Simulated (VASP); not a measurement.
# KBr (Fm-3m) in VASP: settings compared, part 2 of 2

VASP 6.6.1.

## Step 3: Phonons, PBE

The input, POSCAR:

```
KBr
1.0
    0.0000000000      3.3548133361      3.3548133361
    3.3548133361      0.0000000000      3.3548133361
    3.3548133361      3.3548133361      0.0000000000
  K               Br
     1     1
Direct
     0.0000000000000000    0.0000000000000000    0.0000000000000000
     0.5000000000000000    0.5000000000000000    0.5000000000000000
```

The input, INCAR.step1:

```
SYSTEM = KBr
ALGO = Normal
EDIFF = 1E-8
EDIFFG = -0.002
ENCUT = 600
GGA = PE
IBRION = 2
ISIF = 3
ISMEAR = 0
LASPH = .TRUE.
LCHARG = .FALSE.
LREAL = .FALSE.
LWAVE = .FALSE.
NELM = 80
NSW = 40
PREC = Accurate
SIGMA = 0.03
```

The input, INCAR.step2:

```
SYSTEM = KBr
ALGO = Normal
EDIFF = 1E-8
ENCUT = 600
GGA = PE
IBRION = 6
ISIF = 2
ISMEAR = 0
LASPH = .TRUE.
LCHARG = .FALSE.
LREAL = .FALSE.
LWAVE = .FALSE.
NELM = 80
NFREE = 2
NSW = 1
POTIM = 0.015
PREC = Accurate
SIGMA = 0.03
```

The input, KPOINTS:

```
k-points
0
G
  8 8 8
  0 0 0
```

Potentials or basis: VASP PAW PBE potentials, release 64 (K_sv, Br).

Started as:

```sh
> cat potpaw_PBE.64/K_sv/POTCAR potpaw_PBE.64/Br/POTCAR > POTCAR
> cp INCAR.step1 INCAR
> mpirun -np 1 vasp_std > vasp.out
> cp CONTCAR POSCAR
> cp INCAR.step2 INCAR
> mpirun -np 1 vasp_std > vasp.out
```

OUTCAR:

```text
SYSTEM = KBr
   EDIFF = 1E-8
   ENCUT = 600
   GGA = PE
   IBRION = 6
   ISIF = 2
   ISMEAR = 0
   LASPH = .TRUE.
   LREAL = .FALSE.
   NELM = 80
   NFREE = 2
   NSW = 1
   POTIM = 0.015
   PREC = Accurate

 ion  position               nearest neighbor table
   1  0.000  0.000  0.000-
   2  0.500  0.500  0.500-

  LATTYP: Found a face centered cubic cell.
 ALAT       =     6.7105743234

  Lattice vectors:

 A1 = (   0.0000000000,   3.3552871617,   3.3552871617)
 A2 = (   3.3552871617,   0.0000000000,   3.3552871617)
 A3 = (   3.3552871617,   3.3552871617,   0.0000000000)

Analysis of symmetry for initial positions (statically):
=====================================================================
 Subroutine PRICEL returns:
 Original cell was already a primitive cell.

 Routine SETGRP: Setting up the symmetry group for a
 face centered cubic supercell.

 Subroutine GETGRP returns: Found 48 space group operations
 (whereof 48 operations were pure point group operations)
 out of a pool of 48 trial point group operations.

The static configuration has the point symmetry O_h .

Analysis of symmetry for dynamics (positions and initial velocities):
=====================================================================
 Subroutine PRICEL returns:
 Original cell was already a primitive cell.

 Routine SETGRP: Setting up the symmetry group for a
 face centered cubic supercell.

 Subroutine GETGRP returns: Found 48 space group operations
 (whereof 48 operations were pure point group operations)
 out of a pool of 48 trial point group operations.

[... 314 lines left out ...]
  band No.  band energies     occupation
      1     -29.8214      2.00000
      2     -14.1654      2.00000
      3     -13.2952      2.00000
      4     -13.2952      2.00000
      5     -13.2951      2.00000
      6      -1.9308      2.00000
      7      -1.9308      2.00000
      8      -1.9308      2.00000
      9       2.3732      0.00000
     10       5.6580      0.00000
     11       5.6581      0.00000
     12       5.6581      0.00000
[... 331 lines left out ...]
 k-point    24 :      -0.3750    0.2500    0.1250
  band No.  band energies     occupation
      1     -29.8165      2.00000
      2     -14.2588      2.00000
      3     -13.3233      2.00000
      4     -13.3114      2.00000
      5     -13.1414      2.00000
      6      -2.8173      2.00000
      7      -2.3573      2.00000
      8      -2.2529      2.00000
      9       4.9834      0.00000
     10       5.7617      0.00000
     11       6.7357      0.00000
     12       7.2288      0.00000

 [... further k-points ...]

------------------------ aborting loop because EDIFF is reached ----------------------------------------

  FORCE on cell =-STRESS in cart. coord.  units (eV):
  Direction    XX          YY          ZZ          XY          YZ          ZX
  --------------------------------------------------------------------------------------
  -------------------------------------------------------------------------------------
  Total        0.0049065      0.0031071      0.0031071      0.0000000      0.0000000      0.0000000
  in kB        0.1040549      0.0658937      0.0658937      0.0000000      0.0000000      0.0000000
  external PRESSURE =       0.0786141 kB  Pullay stress =       0.0000000 kB
[... 17 lines left out ...]
  FREE ENERGIE OF THE ION-ELECTRON SYSTEM (eV)
  ---------------------------------------------------
  free  energy   TOTEN  =        -6.2236195012 eV

  energy  without entropy=       -6.2236195012  energy(sigma->0) =       -6.22361950

 INTERNAL STRAIN TENSORS FROM DISPLACED ATOMS
 ============================================

 INTERNAL STRAIN TENSOR FOR ION    1 for displacements in x,y,z  (eV/Angst):
          X           Y           Z          XY          YZ          ZX
  --------------------------------------------------------------------------------
  x     0.00000     0.00000     0.00000     0.00000     0.00000     0.00000
  y     0.00000     0.00000     0.00000     0.00000     0.00000     0.00000
  z     0.00000     0.00000     0.00000     0.00000     0.00000     0.00000

 INTERNAL STRAIN TENSOR FOR ION    2 for displacements in x,y,z  (eV/Angst):
          X           Y           Z          XY          YZ          ZX
  --------------------------------------------------------------------------------
  x     0.00000     0.00000     0.00000     0.00000     0.00000     0.00000
  y     0.00000     0.00000     0.00000     0.00000     0.00000     0.00000
  z     0.00000     0.00000     0.00000     0.00000     0.00000     0.00000

 Eigenvectors and eigenvalues of the dynamical matrix
 ----------------------------------------------------

   1 f  =    3.009089 THz    18.906666 2PiTHz  100.372419 cm-1    12.444588 meV
             X         Y         Z           dx          dy          dz
      0.000000  0.000000  0.000000    -0.819330    0.000000    0.000000
      3.355287  3.355287  3.355287     0.573322    0.000000    0.000000
[... 21 lines left out ...]
   6 f/i=    0.000477 THz     0.002996 2PiTHz    0.015906 cm-1     0.001972 meV
             X         Y         Z           dx          dy          dz
      0.000000  0.000000  0.000000     0.000000    0.000000   -0.573322
      3.355287  3.355287  3.355287     0.000000    0.000000   -0.819330

 ELASTIC MODULI CONTR FROM IONIC RELAXATION (kBar)
 Direction    XX          YY          ZZ          XY          YZ          ZX
 --------------------------------------------------------------------------------
 XX           0.0000      0.0000      0.0000      0.0000      0.0000      0.0000
 YY           0.0000      0.0000      0.0000      0.0000      0.0000      0.0000
 ZZ           0.0000      0.0000      0.0000      0.0000      0.0000      0.0000
 XY           0.0000      0.0000      0.0000      0.0000      0.0000      0.0000
 YZ           0.0000      0.0000      0.0000      0.0000      0.0000      0.0000
 ZX           0.0000      0.0000      0.0000      0.0000      0.0000      0.0000
 --------------------------------------------------------------------------------
```

OUTCAR.step1:

```text
SYSTEM = KBr
   EDIFF = 1E-8
   EDIFFG = -0.002
   ENCUT = 600
   GGA = PE
   IBRION = 2
   ISIF = 3
   ISMEAR = 0
   LASPH = .TRUE.
[... 632 lines left out ...]
      3.35529      3.35529     -0.00000         0.000000     -0.000000      0.000000
      3.35529      3.35529      3.35529        -0.000000      0.000000     -0.000000
 -----------------------------------------------------------------------------------
    total drift:                                0.000000     -0.000000     -0.000000

  FREE ENERGIE OF THE ION-ELECTRON SYSTEM (eV)
  ---------------------------------------------------
  free  energy   TOTEN  =        -6.2237273402 eV

  energy  without entropy=       -6.2237273402  energy(sigma->0) =       -6.22372734

 reached required accuracy - stopping structural energy minimisation
```

OSZICAR.step1:

```text
N       E                     dE             d eps       ncg     rms          rms(c)
DAV:   1     0.113329368269E+03    0.11333E+03   -0.75687E+03   696   0.131E+03
DAV:   2     0.127196656328E+01   -0.11206E+03   -0.10547E+03   856   0.279E+02
DAV:   3    -0.609621425596E+01   -0.73682E+01   -0.73333E+01   896   0.667E+01
[... 16 lines left out ...]
DAV:   3    -0.622372829797E+01    0.34638E-05   -0.11866E-05  1232   0.282E-02    0.768E-03
DAV:   4    -0.622372785000E+01    0.44797E-06   -0.26815E-07  1268   0.353E-03    0.330E-03
DAV:   5    -0.622372735695E+01    0.49305E-06   -0.34495E-07  1340   0.339E-03    0.598E-04
DAV:   6    -0.622372733786E+01    0.19088E-07   -0.62028E-09   624   0.933E-04    0.269E-04
DAV:   7    -0.622372734017E+01   -0.23065E-08   -0.16023E-09   524   0.380E-04
   2 F= -.62237273E+01 E0= -.62237273E+01  d E =-.192542E-05
```

Run time: 2.5 min. Hardware: 1 thread of Intel Xeon 6975P-C (Granite Rapids), shared host; peak memory 0.32 GiB.

Results:

```yaml
Highest_phonon_frequency_at_Γ_LO-TO_splitting_left_out: 100 cm⁻¹
```

Phonon frequencies in cm⁻¹ (negative: imaginary):
```
              q point        frequencies
(0.000, 0.000, 0.000)  0 0 0 100 100 100
```
